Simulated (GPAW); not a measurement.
# SiC (Moissanite 3C) (F-43m) in GPAW: a series of runs

The runs below take SiC (Moissanite 3C) through band structure, equation of state, with mBEEF, r2SCAN+D3(BJ).

Everything below comes from runs of GPAW 26.7.0. Logs are shortened: lines on timing, memory, paths and dates and some standing lists are left out, and cuts for length are marked. The log counts tension as positive stress, the text compression.

**The experiment to reproduce.**

From “Insight into the structural, elastic and electronic properties of a new orthorhombic 6O-SiC polytype”, 2020, pmc:7200658, for a bulk crystal of SiC: band gap 2.4 eV (indirect).

The runs below are set against these values where they give the same quantity.

## Step 1: The structure

Symmetry: F-43m, No. 216, cubic system. The conventional cell has a = 4.358 Å, b = 4.358 Å, c = 4.358 Å, α = 90.00°, β = 90.00°, γ = 90.00°. Si (site symmetry -43m) has 4 C at 1.89 Å as nearest neighbours. C (site symmetry -43m) is surrounded by 4 Si at 1.89 Å.

## Step 2: Band structure, mBEEF

run.py

```python
import spglib
from ase import Atoms
from ase.dft.bandgap import bandgap
from ase.io import read, write
from ase.units import GPa
from gpaw import GPAW, PW

atoms = read('SiC.cif')
cell, positions, numbers = spglib.find_primitive(
    (atoms.cell[:], atoms.get_scaled_positions(), atoms.numbers), symprec=1e-4)
atoms = Atoms(numbers, cell=cell, scaled_positions=positions, pbc=True)

calc = GPAW(mode=PW(800),
            xc='mBEEF',
            kpts={'size': (10, 10, 10), 'gamma': True},
            occupations={'name': 'fermi-dirac', 'width': 0.05},
            nbands=11,
            convergence={'density': 1e-05, 'energy': 1e-05},
            maxiter=150,
            txt='gpaw.txt')
atoms.calc = calc
energy = atoms.get_potential_energy()
forces = atoms.get_forces()
stress = atoms.get_stress()
calc.write('gs.gpw')
write('result.traj', atoms)
print(f'Energy: {energy:.6f} eV')
print('Forces (eV/A):')
print(forces.round(4))
print('Stress (GPa):', (stress / GPa).round(3))
print('Fermi level:', round(calc.get_fermi_level(), 4), 'eV')
print(f'Gap: {bandgap(calc)[0]:.4f} eV, direct: {bandgap(calc, direct=True)[0]:.4f} eV')

path = atoms.cell.bandpath('GXWKGLUWLK,UX', npoints=80, eps=1e-4)
bs_calc = calc.fixed_density(kpts=path, symmetry='off', nbands=19,
                             convergence={'bands': 'CBM+6.0', 'eigenstates': 1e-6}, txt='bands.txt')
bs = bs_calc.band_structure()
bs.write('bs.json')
print(f'Gap on the path: {bandgap(bs_calc)[0]:.4f} eV')
```

SiC.cif

```cif
data_SiC
_cell_length_a 4.35800000
_cell_length_b 4.35800000
_cell_length_c 4.35800000
_cell_angle_alpha 90.00000000
_cell_angle_beta 90.00000000
_cell_angle_gamma 90.00000000
_space_group_name_H-M_alt 'F-43m'
_space_group_name_Hall 'F -4 2 3'
_space_group_IT_number 216
loop_
_space_group_symop_operation_xyz
'x,y,z'
'y,-x,-z'
'-x,-y,z'
'-y,x,-z'
'x,-y,-z'
'y,x,z'
'-x,y,-z'
'-y,-x,z'
'z,x,y'
'-z,y,-x'
'z,-x,-y'
'-z,-y,x'
'-z,x,-y'
'z,y,x'
'-z,-x,y'
'z,-y,-x'
'y,z,x'
'-x,-z,y'
'-y,z,-x'
'x,-z,-y'
'-y,-z,x'
'x,z,y'
'y,-z,-x'
'-x,z,-y'
'x,y+1/2,z+1/2'
'y,-x+1/2,-z+1/2'
'-x,-y+1/2,z+1/2'
'-y,x+1/2,-z+1/2'
'x,-y+1/2,-z+1/2'
'y,x+1/2,z+1/2'
'-x,y+1/2,-z+1/2'
'-y,-x+1/2,z+1/2'
'z,x+1/2,y+1/2'
'-z,y+1/2,-x+1/2'
'z,-x+1/2,-y+1/2'
'-z,-y+1/2,x+1/2'
'-z,x+1/2,-y+1/2'
'z,y+1/2,x+1/2'
'-z,-x+1/2,y+1/2'
'z,-y+1/2,-x+1/2'
'y,z+1/2,x+1/2'
'-x,-z+1/2,y+1/2'
'-y,z+1/2,-x+1/2'
'x,-z+1/2,-y+1/2'
'-y,-z+1/2,x+1/2'
'x,z+1/2,y+1/2'
'y,-z+1/2,-x+1/2'
'-x,z+1/2,-y+1/2'
'x+1/2,y,z+1/2'
'y+1/2,-x,-z+1/2'
'-x+1/2,-y,z+1/2'
'-y+1/2,x,-z+1/2'
'x+1/2,-y,-z+1/2'
'y+1/2,x,z+1/2'
'-x+1/2,y,-z+1/2'
'-y+1/2,-x,z+1/2'
'z+1/2,x,y+1/2'
'-z+1/2,y,-x+1/2'
'z+1/2,-x,-y+1/2'
'-z+1/2,-y,x+1/2'
'-z+1/2,x,-y+1/2'
'z+1/2,y,x+1/2'
'-z+1/2,-x,y+1/2'
'z+1/2,-y,-x+1/2'
'y+1/2,z,x+1/2'
'-x+1/2,-z,y+1/2'
'-y+1/2,z,-x+1/2'
'x+1/2,-z,-y+1/2'
'-y+1/2,-z,x+1/2'
'x+1/2,z,y+1/2'
'y+1/2,-z,-x+1/2'
'-x+1/2,z,-y+1/2'
'x+1/2,y+1/2,z'
'y+1/2,-x+1/2,-z'
'-x+1/2,-y+1/2,z'
'-y+1/2,x+1/2,-z'
'x+1/2,-y+1/2,-z'
'y+1/2,x+1/2,z'
'-x+1/2,y+1/2,-z'
'-y+1/2,-x+1/2,z'
'z+1/2,x+1/2,y'
'-z+1/2,y+1/2,-x'
'z+1/2,-x+1/2,-y'
'-z+1/2,-y+1/2,x'
'-z+1/2,x+1/2,-y'
'z+1/2,y+1/2,x'
'-z+1/2,-x+1/2,y'
'z+1/2,-y+1/2,-x'
'y+1/2,z+1/2,x'
'-x+1/2,-z+1/2,y'
'-y+1/2,z+1/2,-x'
'x+1/2,-z+1/2,-y'
'-y+1/2,-z+1/2,x'
'x+1/2,z+1/2,y'
'y+1/2,-z+1/2,-x'
'-x+1/2,z+1/2,-y'
loop_
_atom_site_label
_atom_site_type_symbol
_atom_site_symmetry_multiplicity
_atom_site_Wyckoff_symbol
_atom_site_fract_x
_atom_site_fract_y
_atom_site_fract_z
_atom_site_occupancy
Si1 Si 4 a 0.0000000000 0.0000000000 0.0000000000 1
C1 C 4 c 0.2500000000 0.2500000000 0.2500000000 1
```

Potentials or basis: GPAW PAW data sets (gpaw-data 1.2.1), pw.

Command:

```console
OMP_NUM_THREADS=1 python run.py
```

gpaw.txt:

```text
__  _  _
 | _ |_)|_||  |
 |__||  | ||/\| - 26.7.0

Input parameters:
  mode=PW(ecut=800.0),
  convergence={'density': 1e-05, 'energy': 1e-05},
  kpts=MonkhorstPack(size=(10, 10, 10), gamma=True),
  maxiter=150,
  nbands=11,
  occupations=Occupations(name='fermi-dirac', width=0.05),
  xc=XC(name='mBEEF')

Diagonalizing LCAO Hamiltonian
Converting LCAO to pw mode

           C
       Si

Atoms  # Å, Bohr magnetons
|   | symbol |        x |        y |        z |    initial magnetic moments |
|---|--------|----------|----------|----------|-----------------------------|
| 0 |     Si | 0.000000 | 0.000000 | 0.000000 | ( 0.0000,  0.0000,  0.0000) |
| 1 |      C | 1.089500 | 1.089500 | 1.089500 | ( 0.0000,  0.0000,  0.0000) |

Unit cell  # Å
| periodic |        x |        y |        z |  lengths |    angles |
|----------|----------|----------|----------|----------|-----------|
|      yes | 0.000000 | 2.179000 | 2.179000 | 3.081571 | 60.000000 |
|      yes | 2.179000 | 0.000000 | 2.179000 | 3.081571 | 60.000000 |
|      yes | 2.179000 | 2.179000 | 0.000000 | 3.081571 | 60.000000 |

Number of symmetries: 24
Symmetry operations  # r_c * U_cc + t_c -> r_c
|    | kind |            matrix            |
|----|------|------------------------------|
|  0 |  E   |  1, 0, 0,  0, 1, 0,  0, 0, 1 |
|  1 |  σ   |  1, 0, 0,  0, 0, 1,  0, 1, 0 |
|  2 |  σ   |  1, 0,-1,  0, 1,-1,  0, 0,-1 |
|  3 |  C3  |  1, 0,-1,  0, 0,-1,  0, 1,-1 |
|  4 |  C3  |  1,-1, 0,  0,-1, 1,  0,-1, 0 |
|  5 |  σ   |  1,-1, 0,  0,-1, 0,  0,-1, 1 |
|  6 |  σ   |  0, 1, 0,  1, 0, 0,  0, 0, 1 |
|  7 |  C3  |  0, 1, 0,  0, 0, 1,  1, 0, 0 |
|  8 |  C2  |  0, 1,-1,  1, 0,-1,  0, 0,-1 |
|  9 |  S4  |  0, 1,-1,  0, 0,-1,  1, 0,-1 |
| 10 |  C3  |  0, 0, 1,  1, 0, 0,  0, 1, 0 |
| 11 |  σ   |  0, 0, 1,  0, 1, 0,  1, 0, 0 |
| 12 |  S4  |  0, 0,-1,  1, 0,-1,  0, 1,-1 |
| 13 |  C3  |  0, 0,-1,  0, 1,-1,  1, 0,-1 |
| 14 |  S4  |  0,-1, 1,  1,-1, 0,  0,-1, 0 |
| 15 |  C2  |  0,-1, 1,  0,-1, 0,  1,-1, 0 |
| 16 |  C3  |  0,-1, 0,  1,-1, 0,  0,-1, 1 |
| 17 |  S4  |  0,-1, 0,  0,-1, 1,  1,-1, 0 |
| 18 |  S4  | -1, 1, 0, -1, 0, 1, -1, 0, 0 |
| 19 |  C3  | -1, 1, 0, -1, 0, 0, -1, 0, 1 |
| 20 |  C3  | -1, 0, 1, -1, 1, 0, -1, 0, 0 |
| 21 |  S4  | -1, 0, 1, -1, 0, 0, -1, 1, 0 |
| 22 |  σ   | -1, 0, 0, -1, 1, 0, -1, 0, 1 |
| 23 |  C2  | -1, 0, 0, -1, 0, 1, -1, 1, 0 |

BZ-sampling:
  Number of BZ points: 1000
  Number of IBZ points: 47

  Monkhorst-Pack size: [10, 10, 10]
  Monkhorst-Pack shift: [0.05, 0.05, 0.05]

K-points  # in reciprocal-cell coordinates
|     |                                coordinates |     weight |
|-----|--------------------------------------------|------------|
|   0 | (  0.00000000,   0.00000000,   0.00000000) | 0.00100000 |
|   1 | (  0.10000000,   0.10000000,   0.00000000) | 0.00600000 |
|   2 | (  0.10000000,   0.10000000,   0.10000000) | 0.00800000 |
|   3 | (  0.20000000,   0.10000000,   0.10000000) | 0.01200000 |
|   4 | (  0.20000000,   0.20000000,   0.00000000) | 0.00600000 |
|   5 | (  0.20000000,   0.20000000,   0.10000000) | 0.02400000 |
|   6 | (  0.20000000,   0.20000000,   0.20000000) | 0.00800000 |
|   7 | (  0.30000000,   0.20000000,   0.10000000) | 0.02400000 |
|   8 | (  0.30000000,   0.20000000,   0.20000000) | 0.02400000 |
|   9 | (  0.30000000,   0.30000000,   0.00000000) | 0.00600000 |
| ... |                                            |            |
|  46 | (  0.50000000,   0.50000000,   0.50000000) | 0.00400000 |

Plane wave coefficients: 1090
Cutoff: 800.0 eV

Spin-components: 1 (collinear spins)
Bands:           11
Projectors:      10
Spin-degeneracy: 2
Datatype:        complex128

Parallelization:
  kpt:    1
  domain: 1
  band:   1

Density:
  Valence electrons: 8.0
  Components: 1
  Grid points: [21 21 21]
  Charge: 0.0  # |e|

Potential:
  Grid points: [21 21 21]

species:
  Si:
    name:    Silicon
    Z:       14.0
    valence: 4
    core:    10
    charge:  0.0  # [|e|]
    compensation charges:
      type: gauss
      rc: 0.33  # [Å]
      lmax: 2
    cutoffs:
      filter: 1.86  # [Å]
      core: 2.06  # [Å]
    projectors
    | kind |    occ | energy [eV] | rcut [Å] |
    |------|--------|-------------|----------|
    |   3s |  2.000 |     -10.812 |    1.058 |
    |   3p |  2.000 |      -4.081 |    1.058 |
    |    s |        |      16.399 |    1.058 |
    |    p |        |      23.130 |    1.058 |
    |    d |        |       0.000 |    1.058 |

    Using partial waves for Si as LCAO basis

  C:
    name:    Carbon
    Z:       6.0
    valence: 4
    core:    2
    charge:  0.0  # [|e|]
    compensation charges:
      type: gauss
      rc: 0.20  # [Å]
      lmax: 2
    cutoffs:
      filter: 1.14  # [Å]
      core: 1.14  # [Å]
    projectors
    | kind |    occ | energy [eV] | rcut [Å] |
    |------|--------|-------------|----------|
    |   2s |  2.000 |     -13.751 |    0.635 |
    |   2p |  2.000 |      -5.284 |    0.635 |
    |    s |        |      13.461 |    0.635 |
    |    p |        |      21.927 |    0.635 |
    |    d |        |       0.000 |    0.635 |

    Using partial waves for C as LCAO basis

Reference energy: -8913.972366  # eV

eigensolver:
  PPCG
  Converge bands: occupied
  niter=2

density mixing:
  MSR1-Mixer
  Pratt-step length: 0.05
  Maximum mixing coefficient: 0.75
  Old densities: 10
  SVD Regularization: 0.005
  Good broyden scale: 1.0
  Trust region scale: 1.0
  Backstep threshold: 4.0
  History deletion threshold: 6.0
  Fourier metric: weight=20.0, sigma=0.015

occupation numbers:
  Fermi-Dirac:
    width: 0.0500  # eV

poisson solver:
  ecut: 6400.0  # eV

xc functional:
  name: mBEEF with 2 nearest neighbor stencil

convergence criteria:
- Maximum integral of absolute [dens]ity change: 1e-05 electrons / valence electron
- Maximum [total energy] change in last 3 cyles: 1e-05 eV / valence electron
- Maximum integral of absolute [eigenst]ate change: 4e-08 eV^2 / valence electron
maximum number of iterations: 150

SCF iterations
|iter     | |      energy | eigst |  dens |
|---------|-|-------------|-------|-------|
|iter:   1| |  -46.259022 | -0.01 |       |
|iter:   2| |  -42.096683 | -1.35 | -0.56 |
|iter:   3| |  -41.648667 | -1.02 | -0.62 |
|iter:   4| |  -41.786159 | -1.76 | -1.08 |
|iter:   5| |  -41.833890 | -2.59 | -1.55 |
|iter:   6| |  -41.838546 | -3.56 | -2.06 |
|iter:   7| |  -41.838616 | -5.42 | -2.89 |
|iter:   8| |  -41.838631 | -5.88 | -3.29 |
|iter:   9| |  -41.838631c| -7.82c| -4.35 |
|iter:  10| |  -41.838631c| -9.02c| -4.80 |
|iter:  11| |  -41.838631c| -8.76c| -5.43c|

Converged in 11 steps
Energy contributions relative to reference atoms: (reference = -8913.972366)

Energy contributions:
  Kinetic:          12.004956
  Coulomb:          -9.378420
  Zero:             -0.046523
  External:          0.000000
  Xc:              -44.418645
  Entropy:          -0.000000
  Spinorbit:         0.000000
  ----------------------------
  Free energy:     -41.838631
  Extrapolated:    -41.838631

dipole moment: (-10.684429, -10.684429, -10.684429)  # |e|*Ang

Fermi level: 8.643
Eigenvalues  # (at kpt = [0.000, 0.000, 0.000])
| band index |      eig [eV] | occ [0-2] |
|------------|---------------|-----------|
|          0 |        -8.421 |     2.000 |
|          1 |         7.757 |     2.000 |
|          2 |         7.757 |     2.000 |
|          3 |         7.757 |     2.000 |
|          4 |        14.682 |     0.000 |
|          5 |        15.622 |     0.000 |
|          6 |        15.622 |     0.000 |
|          7 |        15.622 |     0.000 |
|          8 |        22.959 |     0.000 |
|          9 |        22.959 |     0.000 |
|         10 |        25.688 |     0.000 |

Gap: 1.806 eV
Transition (v -> c):
  (s=0, k=0, n=3, [0.00, 0.00, 0.00]) -> (s=0, k=41, n=4, [0.50, 0.50, 0.00])
Direct/indirect transitions are different
Direct gap: 5.120 eV
Transition at: (s=0, k=41, n=3, [0.50, 0.50, 0.00])

Forces  # eV/Ang
|        x |        y |       z |
|----------|----------|---------|
| -0.00000 |  0.00000 | 0.00000 |  # Si   0
|  0.00000 | -0.00000 | 0.00000 |  # C    1

Stress tensor  # eV/Ang^3
|         x |         y |         z |
|-----------|-----------|-----------|
|  0.002525 | -0.000000 | -0.000000 |
| -0.000000 |  0.002525 |  0.000000 |
| -0.000000 |  0.000000 |  0.002525 |

# Writing to gs.gpw (mode='')
```

Run time: 94 s. Hardware: 1 thread of Arm Neoverse V1, shared host; peak memory 0.25 GiB.

Results:

* Free energy: -41.8386 eV
* Pressure: -0.4 GPa
* Band gap on the k mesh: 1.81 eV, indirect (least direct gap 5.12 eV)
* Band gap along the path: 1.81 eV, indirect (least direct gap 5.12 eV)

Levels at the corners of the path, in eV from the valence-band top:
```tsv
point	band 1	band 2	band 3	band 4	band 5	band 6	band 7
Γ	-16.18	0.00	0.00	0.00	6.92	7.86	7.86
X	-11.18	-8.01	-3.31	-3.31	1.81	4.96	15.18
W	-10.98	-7.23	-5.09	-4.76	5.81	10.15	10.30
K	-11.20	-7.48	-5.64	-2.70	3.63	8.51	12.74
Γ	-16.18	0.00	0.00	0.00	6.92	7.86	7.86
L	-12.62	-8.75	-1.10	-1.10	6.04	7.78	7.78
U	-11.20	-7.48	-5.64	-2.70	3.63	8.51	12.74
W	-10.98	-7.23	-5.09	-4.76	5.81	10.15	10.30
L	-12.62	-8.75	-1.10	-1.10	6.04	7.78	7.78
K	-11.20	-7.48	-5.64	-2.70	3.63	8.51	12.74
U	-11.20	-7.48	-5.64	-2.70	3.63	8.51	12.74
X	-11.18	-8.01	-3.31	-3.31	1.81	4.96	15.18
```

Caveat: the PAW data sets were made with another functional, which shifts forces and pressure a little.

## Step 3: Equation of state, r2SCAN+D3(BJ)

run.py

```python
import spglib
from ase import Atoms
from ase.calculators.mixing import SumCalculator
from ase.eos import EquationOfState
from ase.io import Trajectory, read
from ase.units import GPa
from dftd3.ase import DFTD3
from gpaw import GPAW, PW

atoms = read('SiC.cif')
cell, positions, numbers = spglib.find_primitive(
    (atoms.cell[:], atoms.get_scaled_positions(), atoms.numbers), symprec=1e-4)
atoms = Atoms(numbers, cell=cell, scaled_positions=positions, pbc=True)

traj = Trajectory('eos.traj', 'w')
volumes, energies = [], []
for x in [0.94, 0.96, 0.98, 1.0, 1.02, 1.04, 1.06]:
    a = atoms.copy()
    a.set_cell(atoms.cell * x**(1 / 3), scale_atoms=True)
    calc = GPAW(mode=PW(800),
                xc='MGGA_X_R2SCAN+MGGA_C_R2SCAN',
                kpts={'size': (10, 10, 10), 'gamma': True},
                occupations={'name': 'fermi-dirac', 'width': 0.05},
                nbands=11,
                convergence={'density': 1e-05, 'energy': 1e-05},
                maxiter=150,
                txt=f'eos-{x:.2f}.txt')
    a.calc = SumCalculator([calc, DFTD3(method='r2scan', damping='d3bj')])
    energies.append(a.get_potential_energy())
    volumes.append(a.get_volume())
    p = -a.get_stress()[:3].mean() / GPa
    calc.write(f'eos-{x:.2f}.gpw')
    traj.write(a)
    print(f'{x:.2f} {volumes[-1]:10.4f} A^3 {energies[-1]:14.6f} eV {p:9.3f} GPa', flush=True)

v0, e0, B = EquationOfState(volumes, energies, eos='birchmurnaghan').fit()
print(f'V0 = {v0:.4f} A^3, E0 = {e0:.6f} eV, B0 = {B / GPa:.2f} GPa')
```

SiC.cif is that of step 2.

Potentials or basis: GPAW PAW data sets (gpaw-data 1.2.1), pw.

Command:

```console
OMP_NUM_THREADS=1 python run.py
```

It took 4.5 min on 1 thread of Arm Neoverse V1, shared host; peak memory 0.41 GiB.

The run converged. Its results:

```
Equilibrium volume : 10.30 Å³/atom (rough: see the caveat)
Bulk modulus       : 229 GPa (rough)
```

Energy against volume, from the lowest point:
```csv
volume (Å³/atom),energy (meV/atom)
9.725,25.14
9.932,9.88
10.139,1.71
10.346,0.00
10.553,4.07
10.760,13.46
10.967,27.58
```

Caveat: the PAW data sets were made with another functional, which shifts forces and pressure a little.

## Step 4: How close it comes

Step 2. Against the measured gap of SiC, 2.4 eV (indirect; quoted in “Insight into the structural, elastic and electronic properties of a new orthorhombic 6O-SiC polytype”, 2020, pmc:7200658), the calculated 1.81 eV is off by -0.59 eV. The value is that of mBEEF, without temperature or zero-point motion.
